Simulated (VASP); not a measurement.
# SiO2 (Quartz) (P3_121) in VASP: notebook

Aim: see how the results for SiO2 (Quartz) move with the level of theory and the settings. Levels: PBE, LDA. Tasks: relaxation of cell and atoms.

Everything below comes from runs of VASP 6.6.1. Logs are shortened: lines on timing, memory, paths and dates and some standing lists are left out, and cuts for length are marked.

## (1) The crystal as given

It takes space group P3_121 (No. 152, trigonal). The conventional cell has a = 4.916 Å, b = 4.916 Å, c = 5.409 Å, α = 90.00°, β = 90.00°, γ = 120.00°. Around Si (site symmetry 2) lie 4 O at 1.61 Å. Around O (site symmetry 1) lie 2 Si at 1.61 Å.

## (2) Relaxation of cell and atoms, PBE

INCAR reads:

```
SYSTEM = SiO2
PREC     = Accurate       ! precision mode
ENCUT    = 300            ! plane-wave cutoff, eV
EDIFF    = 1E-6           ! SCF threshold, eV
ISMEAR   = 0              ! smearing method
SIGMA    = 0.03           ! smearing width, eV
LREAL    = .False.        ! projectors in reciprocal space
LASPH    = .True.         ! aspherical terms in the spheres
NELM     = 80             ! most SCF steps
ALGO     = Normal         ! electronic algorithm
ISIF     = 3              ! what is computed and relaxed
LWAVE    = .False.        ! write WAVECAR
LCHARG   = .False.        ! write CHGCAR
GGA      = PE             ! functional
IBRION   = 2              ! ionic algorithm
NSW      = 90             ! ionic steps
EDIFFG   = -0.01          ! ionic threshold
```

KPOINTS reads:

```
regular mesh
0
Gamma
  3 3 3
  0 0 0
```

POSCAR reads:

```
SiO2
1.0
    4.9158000000      0.0000000000      0.0000000000
   -2.4579000000      4.2572076799      0.0000000000
    0.0000000000      0.0000000000      5.4091000000
Si O
3 6
Direct
    0.5303000000      0.0000000000      0.3333333333
    0.0000000000      0.5303000000      0.6666666667
    0.4697000000      0.4697000000      0.0000000000
    0.1462000000      0.4142000000      0.8810000000
    0.5858000000      0.7320000000      0.2143333333
    0.2680000000      0.8538000000      0.5476666667
    0.4142000000      0.1462000000      0.1190000000
    0.7320000000      0.5858000000      0.7856666667
    0.8538000000      0.2680000000      0.4523333333
```

Potentials or basis: VASP PAW PBE potentials, release 64 (Si, O_s).

Started as:

```
$ cat potpaw_PBE.64/Si/POTCAR potpaw_PBE.64/O_s/POTCAR > POTCAR
$ mpirun -np 4 vasp_std > vasp.out
```

OUTCAR:

```text
SYSTEM = SiO2
   PREC = Accurate
   ENCUT = 300
   EDIFF = 1E-6
   ISMEAR = 0
   LREAL = .False.
   LASPH = .True.
   NELM = 80
   ISIF = 3
   GGA = PE
   IBRION = 2
   NSW = 90
   EDIFFG = -0.01

 ion  position               nearest neighbor table
   1  0.530  0.000  0.333-   5 1.61   9 1.61   7 1.61   6 1.61   3 3.06   3 3.06   2 3.06   2 3.06

   2  0.000  0.530  0.667-   6 1.61   8 1.61   4 1.61   9 1.61   3 3.06   3 3.06   1 3.06   1 3.06

   3  0.470  0.470  0.000-   7 1.61   4 1.61   5 1.61   8 1.61   1 3.06   1 3.06   2 3.06   2 3.06

   4  0.146  0.414  0.881-   3 1.61   2 1.61
   5  0.586  0.732  0.214-   1 1.61   3 1.61
   6  0.268  0.854  0.548-   2 1.61   1 1.61
   7  0.414  0.146  0.119-   3 1.61   1 1.61
   8  0.732  0.586  0.786-   2 1.61   3 1.61
   9  0.854  0.268  0.452-   1 1.61   2 1.61

  LATTYP: Found a hexagonal cell.
 ALAT       =     4.9158000000
 C/A-ratio  =     1.1003498922

  Lattice vectors:

 A1 = (   4.9158000000,   0.0000000000,   0.0000000000)
 A2 = (  -2.4579000000,   4.2572076799,   0.0000000000)
 A3 = (   0.0000000000,   0.0000000000,   5.4091000000)

Analysis of symmetry for initial positions (statically):
=====================================================================
 Subroutine PRICEL returns:
 Original cell was already a primitive cell.

 Routine SETGRP: Setting up the symmetry group for a
 hexagonal supercell.

 Subroutine GETGRP returns: Found  6 space group operations
 (whereof  2 operations were pure point group operations)
 out of a pool of 24 trial point group operations.

The static configuration has the point symmetry C_2 .
 The point group associated with its full space group is D_3 .

Analysis of symmetry for dynamics (positions and initial velocities):
=====================================================================
 Subroutine PRICEL returns:
 Original cell was already a primitive cell.

 Routine SETGRP: Setting up the symmetry group for a
 hexagonal supercell.

 Subroutine GETGRP returns: Found  6 space group operations
 (whereof  2 operations were pure point group operations)
 out of a pool of 24 trial point group operations.

The dynamic configuration has the point symmetry C_2 .
 The point group associated with its full space group is D_3 .

 Subroutine INISYM returns: Found  6 space group operations
 (whereof  2 operations are pure point group operations),
 and found     1 'primitive' translations

----------------------------------------------------------------------------------------

                                     Primitive cell

  volume of cell :     113.1994

  direct lattice vectors                    reciprocal lattice vectors
     4.915800000  0.000000000  0.000000000     0.203425689  0.117447876  0.000000000
    -2.457900000  4.257207680  0.000000000     0.000000000  0.234895752  0.000000000
     0.000000000  0.000000000  5.409100000     0.000000000  0.000000000  0.184873639

  length of vectors
     4.915800000  4.915800000  5.409100000     0.234895752  0.234895752  0.184873639

  position of ions in fractional coordinates (direct lattice)
     0.530300000  0.000000000  0.333333333
     1.000000000  0.530300000  0.666666667
     0.469700000  0.469700000  0.000000000
     0.146200000  0.414200000  0.881000000
     0.585800000  0.732000000  0.214333333
     0.268000000  0.853800000  0.547666667
     0.414200000  0.146200000  0.119000000
     0.732000000  0.585800000  0.785666667
     0.853800000  0.268000000  0.452333333

  ion indices of the primitive-cell ions
   primitive index   ion index
                 1           1
                 2           2
                 3           3
                 4           4
                 5           5
                 6           6
                 7           7
                 8           8
                 9           9

----------------------------------------------------------------------------------------

 KPOINTS: regular mesh

Automatic generation of k-mesh.
 Grid dimensions read from file:
 generate k-points for:    3    3    3

 Generating k-lattice:

  Cartesian coordinates                     Fractional coordinates (reciprocal lattice)
     0.067808563  0.039149292  0.000000000     0.333333333  0.000000000  0.000000000
     0.000000000  0.078298584  0.000000000     0.000000000  0.333333333  0.000000000
     0.000000000  0.000000000  0.061624546     0.000000000  0.000000000  0.333333333

  Length of vectors
     0.078298584  0.078298584  0.061624546

  Shift w.r.t. Gamma in fractional coordinates (k-lattice)
     0.000000000  0.000000000  0.000000000

 Subroutine IBZKPT returns following result:
 ===========================================

 Found      7 irreducible k-points:

 Following reciprocal coordinates:
            Coordinates               Weight
  0.000000  0.000000  0.000000      1.000000
  0.333333 -0.000000  0.000000      6.000000
  0.333333  0.333333  0.000000      2.000000
  0.000000  0.000000  0.333333      2.000000
  0.333333 -0.000000  0.333333      6.000000
  0.000000  0.333333  0.333333      6.000000
  0.333333  0.333333  0.333333      4.000000
   k-points           NKPTS =      7   k-points in BZ     NKDIM =      7   number of bands    NBANDS=     32
   number of dos      NEDOS =    301   number of ions     NIONS =      9
   total plane-waves  NPLWV =  25088
   dimension x,y,z NGX =    28 NGY =   28 NGZ =   32
   dimension x,y,z NGXF=    56 NGYF=   56 NGZF=   64
   ions per type =               3   6
   NGX,Y,Z   is equivalent  to a cutoff of   9.47,  9.47,  9.84 a.u.
   NGXF,Y,Z  is equivalent  to a cutoff of  18.94, 18.94, 19.67 a.u.
 SYSTEM =  SiO2
   PREC   = accura    normal or accurate (medium, high low for compatibility)
   ISTART =      0    job   : 0-new  1-cont  2-samecut
   ICHARG =      2    charge: 1-file 2-atom 10-const
   ISPIN  =      1    spin polarized calculation?
   LNONCOLLINEAR =      F non collinear calculations
   LSORBIT =      F    spin-orbit coupling
   LASPH  =      T    aspherical Exc in radial PAW
   ENCUT  =  300.0 eV  22.05 Ry    4.70 a.u.   6.94  6.94  7.64*2*pi/ulx,y,z
   NELM   =     80;   NELMIN=  2; NELMDL= -5     # of ELM steps
   EDIFF  = 0.1E-05   stopping-criterion for ELM
   LREAL  =      F    real-space projection
   EDIFFG = -.1E-01   stopping-criterion for IOM
   NSW    =     90    number of steps for IOM
   IBRION =      2    ionic relax: 0-MD 1-quasi-New 2-CG
   NFREE  =      1    steps in history (QN), initial steepest desc. (CG)
   ISIF   =      3    stress and relaxation
   ISYM   =      2    0-nonsym 1-usesym 2-fastsym
   POTIM  = 0.5000    time-step for ionic-motion
   TEBEG  =    0.0;   TEEND  =   0.0 temperature during run
   PSTRESS=    0.0 pullay stress
   NELECT =      48.0000    total number of electrons
   NUPDOWN=      -1.0000    fix difference up-down
   EMIN   =  10.00;   EMAX   =-10.00  energy-range for DOS
   EFERMI =   0.00;   METHOD = LEGACY
   ISMEAR =     0;   SIGMA  =   0.03  broadening in eV -4-tet -1-fermi 0-gaus
   EFERMI_NEDOS =   21; number of points for ismear=-14 and -15
   IALGO  =     38    algorithm
   IMIX   =      4    mixing-type and parameters
     AMIX     =   0.40;   BMIX     =  1.00
     AMIX_MAG =   1.60;   BMIX_MAG =  1.00
  volume/ion in A,a.u.               =      12.58        84.88
  Fermi-wavevector in a.u.,A,eV,Ry     =   1.229912  2.324196 20.581295  1.512683
  Thomas-Fermi vector in A             =   2.364781
   LORBIT       =      0    0 simple, 1 ext, 2 COOP (PROOUT), +10 PAW based schemes
   GGA     = PE    functional components
   LHFCALC =     F    Hartree Fock is set to
   AEXX    =    0.0000 exact exchange contribution
   IVDW    =     0    specifies the selected vdW correction
   LEPSILON=     F    determine dielectric tensor
   LRPA    =     F    only Hartree local field effects (RPA)
 conjugate gradient relaxation of ions
 non-spin polarized calculation
 Gauss-broadening in eV      SIGMA  =   0.03
  energy-cutoff  :      300.00
  volume of cell :      113.20
 maximum number of plane-waves:      1342
 NGX is ok and might be reduce to    28
   NGX = 13   NGY = 13   NGZ = 15

--------------------------------------- Ionic step        1  -------------------------------------------

 number of electron      48.0000002 magnetization

 Free energy of the ion-electron system (eV)
  ---------------------------------------------------
  ext. energy  EPLUGINS =         0.00000000
  ---------------------------------------------------
  free energy    TOTEN  =       -70.66036184 eV

  energy without entropy =      -70.66036184  energy(sigma->0) =      -70.66036184

------------------------ aborting loop because EDIFF is reached ----------------------------------------

  FORCE on cell =-STRESS in cart. coord.  units (eV):
  Direction    XX          YY          ZZ          XY          YZ          ZX
  --------------------------------------------------------------------------------------
  -------------------------------------------------------------------------------------
  Total        4.5725849      4.5725849      4.7028951      0.0000000      0.0000000      0.0000000
  in kB       64.7184793     64.7184793     66.5628367      0.0000000      0.0000000      0.0000000
  external PRESSURE =      65.3332651 kB  Pullay stress =       0.0000000 kB
[... 28 lines left out ...]
  energy  without entropy=      -70.6603618426  energy(sigma->0) =      -70.66036184

--------------------------------------- Ionic step        2  -------------------------------------------

 number of electron      48.0000108 magnetization

 E-fermi :   1.0107     XC(G=0):  -8.9149

 val. band max:        0.8411088040   @ k =   0.3333   0.3333   0.0000
 cond. band min:       6.1692358389   @ k =   0.0000   0.0000   0.0000
 fundamental gap:      5.3281270350
 Fermi energy:         1.0107211123

 k-point     1 :       0.0000    0.0000    0.0000
  band No.  band energies     occupation
      1     -18.1977      2.00000
      2     -16.8160      2.00000
      3     -16.8160      2.00000
      4     -16.2252      2.00000
      5     -16.2188      2.00000
      6     -16.2188      2.00000
[... 489 lines left out ...]
  energy  without entropy=      -70.7314942407  energy(sigma->0) =      -70.73149424

--------------------------------------- Ionic step        8  -------------------------------------------

 number of electron      48.0000048 magnetization

 Free energy of the ion-electron system (eV)
  ---------------------------------------------------
  ext. energy  EPLUGINS =         0.00000000
  ---------------------------------------------------
  free energy    TOTEN  =       -70.73150404 eV

  energy without entropy =      -70.73150404  energy(sigma->0) =      -70.73150404

 E-fermi :   1.3582     XC(G=0):  -9.0971

 val. band max:        1.1852908028   @ k =   0.3333   0.3333   0.0000
 cond. band min:       6.9340767204   @ k =   0.0000   0.0000   0.0000
 fundamental gap:      5.7487859176
 Fermi energy:         1.3582202368

 k-point     1 :       0.0000    0.0000    0.0000
  band No.  band energies     occupation
      1     -18.1252      2.00000
      2     -16.6509      2.00000
      3     -16.6509      2.00000
      4     -16.0263      2.00000
      5     -15.9982      2.00000
      6     -15.9982      2.00000
[... 270 lines left out ...]
  FREE ENERGIE OF THE ION-ELECTRON SYSTEM (eV)
  ---------------------------------------------------
  free  energy   TOTEN  =       -70.7315040415 eV

  energy  without entropy=      -70.7315040415  energy(sigma->0) =      -70.73150404

 reached required accuracy - stopping structural energy minimisation
```

It took 14 s on 4 MPI ranks of Intel Xeon 6975P-C (Granite Rapids), shared host; peak memory 0.1 GiB.

These settings aren't checked as converged: the numbers below hold their error.

Results:

```
Free energy                            : -70.7315 eV
Relaxed volume                         : 12.93 Å³/atom
Relaxed cell                           : a = 4.960 Å, b = 4.960 Å, c = 5.462 Å, α = 90.00°, β = 90.00°, γ = 120.00°
Space group after relaxing (to 0.05 Å) : P3_121 (No. 152)
Energy gained by relaxing              : 7.9 meV/atom
Ionic steps                            : 8
Largest force after relaxing           : 0.006 eV/Å
Band gap on the k mesh                 : 5.75 eV, indirect (least direct gap 6.05 eV)
```

Caveat: the k mesh is coarse (spacing up to 0.49 Å⁻¹), so the values aren't converged; the cutoff is under 1.25 times the usual one of these potentials, so pressure, stress and relaxed cells hold a basis-set (Pulay) error; an odd mesh through Γ misses points on the zone boundary, where band edges often lie.

(Part 1 of 2 ends here.)
